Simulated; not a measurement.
In2Ag:

```
CELL_PARAMETERS angstrom
-3.43450 3.43450 2.80200
3.43450 -3.43450 2.80200
3.43450 3.43450 -2.80200
ATOMIC_POSITIONS crystal
In 0.34200 0.15800 0.50000
In 0.84200 0.34200 0.18400
In 0.65800 0.84200 0.50000
In 0.15800 0.65800 0.81600
Ag 0.25000 0.25000 0.00000
Ag 0.75000 0.75000 0.00000
```

```yaml
Program: an electronic-structure code
Task: single point
Functional: PBEsol
Potentials_or_basis: built-in PAW
Cutoff: "420 eV (not typed: the program's choice for these potentials)"
k_mesh: 6 × 6 × 6
Occupations: fermi-dirac, width 0.05 eV
Spin: no spin polarisation
```

On this cell: pressure -0.8 GPa; largest force 0.155 eV/Å; band gap on the k mesh none (metal or under the smearing width).

The same run follows on a disturbed copy (atoms moved at random, drawn with an rms of 0.05 Å):

```
CELL_PARAMETERS angstrom
-3.43450 3.43450 2.80200
3.43450 -3.43450 2.80200
3.43450 3.43450 -2.80200
ATOMIC_POSITIONS crystal
In 0.34462 0.15794 0.49698
In 0.83921 0.34245 0.18128
In 0.65349 0.83811 0.49180
In 0.14855 0.65766 0.81240
Ag 0.24987 0.25326 0.99733
Ag 0.75322 0.74774 0.00336
```

**Question.** What changes?

**Answer.** The energy (extrapolated to zero smearing) moves by +1.9 meV/atom; pressure -0.8 GPa; largest force 0.264 eV/Å; band gap on the k mesh none (metal or under the smearing width).

Forces on the atoms (eV/Å):
```
In  -0.036  0.099 -0.017
In   0.007  0.193 -0.050
In   0.234  0.020 -0.012
In  -0.233  0.010  0.093
Ag  -0.025 -0.094 -0.137
Ag   0.053 -0.228  0.123
```

Stress tensor (GPa, compression positive):
```
-0.52 -0.05 -0.05
-0.05 -0.86 -0.04
-0.05 -0.04 -0.97
```

Caveats: the PAW data sets come from PBE, with cores solved anew for the run's functional, which leaves a small shift of forces and pressure.

Of two timed runs behind this (PBEsol single point; inputs of 6 atoms), the shorter took 13 s of wall time and the longer 60 s, on one thread of Intel Xeon at 2.3 GHz. Launch command: `dft run input.yaml --threads 1 --pin off --max-ram 3584MiB --backend cpu --events-out ev --progress --plain --runs-dir out`. The hosts were shared with other jobs. The program was a development build.
